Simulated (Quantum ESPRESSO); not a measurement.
Write the native input for Quantum ESPRESSO 7.5 that does the following.

- Task: band structure
- Functional: r2SCAN
- Potentials or basis: SG15 PBE 1.2
- Cutoff: 844 eV
- Density cutoff: 3374 eV
- k mesh: 5 × 5 × 5
- Occupations: fermi-dirac, width 0.05 eV
- Spin: no spin polarisation
- Symmetry: off
- Mixing beta: 0.5
- Most SCF iterations: 120
- SCF threshold: 1e-08 Ry

The system is TlBr.

```
Tl Br
1.0
     3.98000    0.00000    0.00000
     0.00000    3.98000    0.00000
     0.00000    0.00000    3.98000
Tl Br
1 1
Direct
  0.00000 0.00000 0.00000
  0.50000 0.50000 0.50000
```

The input as run:

pw.in

```
&CONTROL
  calculation = 'scf'
  prefix = 'pwscf'
  outdir = './tmp'
  pseudo_dir = './pseudo'
  tprnfor = .true.
  tstress = .true.
  disk_io = 'low'
/
&SYSTEM
  ibrav = 0
  nat = 2
  ntyp = 2
  ecutwfc = 62
  nbnd = 16
  input_dft = 'r2scan'
  occupations = 'smearing'
  smearing = 'fd'
  degauss = 0.00367493
  nosym = .true.
/
&ELECTRONS
  conv_thr = 1d-08
  electron_maxstep = 120
  mixing_beta = 0.5
/
ATOMIC_SPECIES
Tl   204.3800 Tl_ONCV_PBE-1.2.upf
Br    79.9040 Br_ONCV_PBE-1.2.upf
CELL_PARAMETERS angstrom
   3.9800000000    0.0000000000    0.0000000000
   0.0000000000    3.9800000000    0.0000000000
   0.0000000000    0.0000000000    3.9800000000
ATOMIC_POSITIONS crystal
Tl     0.0000000000    0.0000000000    0.0000000000
Br     0.5000000000    0.5000000000    0.5000000000
K_POINTS automatic
5 5 5 0 0 0
```

bands.in

```
&CONTROL
  calculation = 'bands'
  prefix = 'pwscf'
  outdir = './tmp'
  pseudo_dir = './pseudo'
  disk_io = 'low'
  verbosity = 'high'
/
&SYSTEM
  ibrav = 0
  nat = 2
  ntyp = 2
  ecutwfc = 62
  nbnd = 16
  input_dft = 'r2scan'
  occupations = 'smearing'
  smearing = 'fd'
  degauss = 0.00367493
  nosym = .true.
/
&ELECTRONS
  conv_thr = 1d-08
  electron_maxstep = 120
  mixing_beta = 0.5
  diago_full_acc = .true.
  startingwfc = 'random'
/
ATOMIC_SPECIES
Tl   204.3800 Tl_ONCV_PBE-1.2.upf
Br    79.9040 Br_ONCV_PBE-1.2.upf
CELL_PARAMETERS angstrom
   3.9800000000    0.0000000000    0.0000000000
   0.0000000000    3.9800000000    0.0000000000
   0.0000000000    0.0000000000    3.9800000000
ATOMIC_POSITIONS crystal
Tl     0.0000000000    0.0000000000    0.0000000000
Br     0.5000000000    0.5000000000    0.5000000000
K_POINTS crystal
60
 0.0000000000  0.0000000000  0.0000000000 1
 0.0000000000  0.0714285714  0.0000000000 1
 0.0000000000  0.1428571429  0.0000000000 1
 0.0000000000  0.2142857143  0.0000000000 1
 0.0000000000  0.2857142857  0.0000000000 1
 0.0000000000  0.3571428571  0.0000000000 1
 0.0000000000  0.4285714286  0.0000000000 1
 0.0000000000  0.5000000000  0.0000000000 1
 0.0714285714  0.5000000000  0.0000000000 1
 0.1428571429  0.5000000000  0.0000000000 1
 0.2142857143  0.5000000000  0.0000000000 1
 0.2857142857  0.5000000000  0.0000000000 1
 0.3571428571  0.5000000000  0.0000000000 1
 0.4285714286  0.5000000000  0.0000000000 1
 0.5000000000  0.5000000000  0.0000000000 1
 0.4545454545  0.4545454545  0.0000000000 1
 0.4090909091  0.4090909091  0.0000000000 1
 0.3636363636  0.3636363636  0.0000000000 1
 0.3181818182  0.3181818182  0.0000000000 1
 0.2727272727  0.2727272727  0.0000000000 1
 0.2272727273  0.2272727273  0.0000000000 1
 0.1818181818  0.1818181818  0.0000000000 1
 0.1363636364  0.1363636364  0.0000000000 1
 0.0909090909  0.0909090909  0.0000000000 1
 0.0454545455  0.0454545455  0.0000000000 1
 0.0000000000  0.0000000000  0.0000000000 1
 0.0357142857  0.0357142857  0.0357142857 1
 0.0714285714  0.0714285714  0.0714285714 1
 0.1071428571  0.1071428571  0.1071428571 1
 0.1428571429  0.1428571429  0.1428571429 1
 0.1785714286  0.1785714286  0.1785714286 1
 0.2142857143  0.2142857143  0.2142857143 1
 0.2500000000  0.2500000000  0.2500000000 1
 0.2857142857  0.2857142857  0.2857142857 1
 0.3214285714  0.3214285714  0.3214285714 1
 0.3571428571  0.3571428571  0.3571428571 1
 0.3928571429  0.3928571429  0.3928571429 1
 0.4285714286  0.4285714286  0.4285714286 1
 0.4642857143  0.4642857143  0.4642857143 1
 0.5000000000  0.5000000000  0.5000000000 1
 0.4545454545  0.5000000000  0.4545454545 1
 0.4090909091  0.5000000000  0.4090909091 1
 0.3636363636  0.5000000000  0.3636363636 1
 0.3181818182  0.5000000000  0.3181818182 1
 0.2727272727  0.5000000000  0.2727272727 1
 0.2272727273  0.5000000000  0.2272727273 1
 0.1818181818  0.5000000000  0.1818181818 1
 0.1363636364  0.5000000000  0.1363636364 1
 0.0909090909  0.5000000000  0.0909090909 1
 0.0454545455  0.5000000000  0.0454545455 1
 0.0000000000  0.5000000000  0.0000000000 1
 0.5000000000  0.5000000000  0.0000000000 1
 0.5000000000  0.5000000000  0.0625000000 1
 0.5000000000  0.5000000000  0.1250000000 1
 0.5000000000  0.5000000000  0.1875000000 1
 0.5000000000  0.5000000000  0.2500000000 1
 0.5000000000  0.5000000000  0.3125000000 1
 0.5000000000  0.5000000000  0.3750000000 1
 0.5000000000  0.5000000000  0.4375000000 1
 0.5000000000  0.5000000000  0.5000000000 1
```

Potentials or basis: SG15 PBE 1.2.

Run with:

```sh
$ OMP_NUM_THREADS=1 pw.x -in pw.in > pw.out
$ OMP_NUM_THREADS=1 pw.x -in bands.in > bands.out
```

It gave:

```yaml
Pressure: -0.2 GPa
Band_gap_along_the_path: 2.37 eV, direct
```

Caveat: the potentials were made for another functional, which shifts forces and pressure; some levels on the path didn't converge; spin-orbit coupling is left out, which moves the levels of the heavy elements.

It took 7 min on 1 thread of Intel(R) Xeon(R) Platinum 8259CL CPU @ 2.50GHz (Skylake/Cascade Lake) (shared host), peak memory 0.13 GiB.
